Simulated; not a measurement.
**Bi2O3 with indium replacing Bi — gradients around a point defect**

Defect: indium replacing Bi, neutral cell, 30 atoms; a cell of Bi2O3 (space group I23) built from a structure deposited in the COD, with all atoms left at the host's positions.

```
CELL_PARAMETERS angstrom
-5.04000 5.04000 5.04000
5.04000 -5.04000 5.04000
5.04000 5.04000 -5.04000
ATOMIC_POSITIONS crystal
In 0.20000 0.34000 0.50000
Bi 0.84000 0.70000 0.50000
Bi 0.80000 0.30000 0.14000
Bi 0.16000 0.66000 0.86000
Bi 0.50000 0.20000 0.34000
Bi 0.50000 0.84000 0.70000
Bi 0.14000 0.80000 0.30000
Bi 0.86000 0.16000 0.66000
Bi 0.34000 0.50000 0.20000
Bi 0.70000 0.50000 0.84000
Bi 0.30000 0.14000 0.80000
Bi 0.66000 0.86000 0.16000
O 0.29000 0.57000 0.44000
O 0.13000 0.85000 0.56000
O 0.71000 0.15000 0.28000
O 0.87000 0.43000 0.72000
O 0.44000 0.29000 0.57000
O 0.56000 0.13000 0.85000
O 0.28000 0.71000 0.15000
O 0.72000 0.87000 0.43000
O 0.57000 0.44000 0.29000
O 0.85000 0.56000 0.13000
O 0.15000 0.28000 0.71000
O 0.43000 0.72000 0.87000
O 0.00000 0.19000 0.19000
O 0.00000 0.81000 0.81000
O 0.19000 0.00000 0.19000
O 0.81000 0.00000 0.81000
O 0.19000 0.19000 0.00000
O 0.81000 0.81000 0.00000
```

Atoms are numbered from 1 in the order listed; like atoms form one site, named after its first atom.

The defect sits at fractional position (0.2000, 0.3400, 0.5000).

The numbers come from a DFT calculation (PBE, plane waves and PAW, scalar-relativistic, 420 eV cutoff, Γ-centred 3×3×3 k-points, Fermi–Dirac smearing 0.01 eV).

V_zz is the principal component of the electric field gradient with the largest magnitude, η = (V_xx − V_yy)/V_zz and C_Q = eQV_zz/h.

Moments used: Q(115In) = 772.0 mb; Q(17O) = -25.58 mb; Q(209Bi) = -516.0 mb.

Task: List the sites by distance from the defect with their parameters.

Result: The run is not spin-polarised.

| site | atoms alike | distance (Å) | V_zz (10²¹ V/m²) | η | C_Q (MHz) |
| --- | --- | --- | --- | --- | --- |
| In | 1 | 0.00 | -12.72 | 0.95 | -237 |
| O13 | 1 | 2.20 | 5.57 | 0.67 | -3.44 |
| O23 | 1 | 2.20 | -5.10 | 0.74 | 3.15 |
| O17 | 1 | 2.21 | 5.55 | 0.64 | -3.43 |
| O25 | 1 | 2.25 | 9.34 | 0.99 | -5.78 |
| O24 | 1 | 3.09 | 4.43 | 0.92 | -2.74 |
| O27 | 1 | 3.23 | 8.91 | 0.46 | -5.51 |
| O15 | 1 | 3.52 | 5.13 | 0.66 | -3.17 |
| Bi6 | 1 | 3.63 | -32.4 | 0.40 | 404 |
| Bi2 | 1 | 5.13 | -32.7 | 0.40 | 407 |
| O26 | 1 | 5.27 | 8.53 | 0.42 | -5.28 |

The nearest sites are listed, then the nearest (where missing) and the farthest of each element: 11 of 30 sites, with |V_zz| up to 35.0 on the others.

In the pure host the sites of Bi and O aren't cubic and carry a gradient already, which isn't given here, so their values aren't the defect's effect alone.

The impurity has 4 O at 2.20–2.25 Å; also 2 O at 3.09–3.23 Å.

The defect repeats with the cell of 30 atoms, so it feels its images. Bi2 and O26 lie about as near to a second image as to the first, so V_zz and η there (zeros too) aren't those beside a lone defect. Spin–orbit coupling is left out, which by the program's warning shifts gradients at and beside heavy atoms such as Bi by some per cent, and by up to a factor of two. The cell keeps the host's lattice, and with the defect in it the PBE pressure is 11 GPa. The neighbours have not yet relaxed around the defect (largest force 2.8 eV/Å), and relaxing can change the values around it severalfold. Where η is near 1 the sign of V_zz means little.

Hardware: 4 threads of Arm Neoverse V2 (aarch64; 8 cores open to the job, memory cap 8.0 GiB, no GPU), a shared host with a load of 0.4 a core. Wall time 66 s, CPU time 4.3 min, peak memory 2.4 GiB.
